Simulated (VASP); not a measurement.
# BN: how does this run end? (relaxation of the atoms)

BN, P1 (no. 1), 8 atoms in the cell. PBE, relaxation of the atoms; PAW potentials N, B (PBE set).

INCAR:
```
SYSTEM = BN
PREC = Normal ; ENCUT = 500
EDIFF = 0.01 ; ISMEAR = 0
SIGMA = 0.05 ; LREAL = .FALSE.
LASPH = .TRUE. ; NELM = 100
ALGO = Normal ; LWAVE = .FALSE.
LCHARG = .FALSE. ; IBRION = 2
NSW = 40 ; ISIF = 2
EDIFFG = -0.001 ; POTIM = 0.5
KPAR = 8
```

KPOINTS:
```
k-points
0
Gamma
  4 4 5
```

POSCAR:
```
BN
1.0
    5.0160818500      0.0000000000      0.0000000000
   -2.4934215300      4.3524620800      0.0000000000
   -0.6306650800     -1.0881155200      3.0225400000
N B
4 4
Direct
    0.3469610000      0.1733160000      0.9870480000
    0.3255150000      0.6753130000      0.9897050000
    0.8330640000      0.1696830000      0.9878300000
    0.8412130000      0.6619290000      0.9920050000
    0.4751380000      0.4785450000     -0.0147700000
    0.4962710000      0.9828580000     -0.0104230000
    0.9765730000      0.4798540000     -0.0035330000
    1.0015630000      1.0102690000      0.0193570000
```

Commands:
```
cat potpaw_PBE.64/N/POTCAR potpaw_PBE.64/B/POTCAR > POTCAR
mpirun -np 8 vasp_std > vasp.out
```

## Answer

The run stops at its limit of 40 ionic steps (NSW) before it has reached its goal.

Cause: forces asked for far below what the electronic threshold gives.

Changes that mend it:
```
- EDIFF = 0.01
- EDIFFG = -0.001
+ EDIFF = 1e-06
+ EDIFFG = -0.02
```

The faulty run was also given a lower NSW, to keep it short.

Run times: 3 timed runs behind this (inputs of 8 atoms; 1 unconverged or failed) lasted 71 s to 28 min of wall time each, on 8 MPI ranks of Intel Xeon Platinum 8259CL (Skylake/Cascade Lake). Among them: PBE relaxation, 28 min. The hosts were shared, so the times are rough.
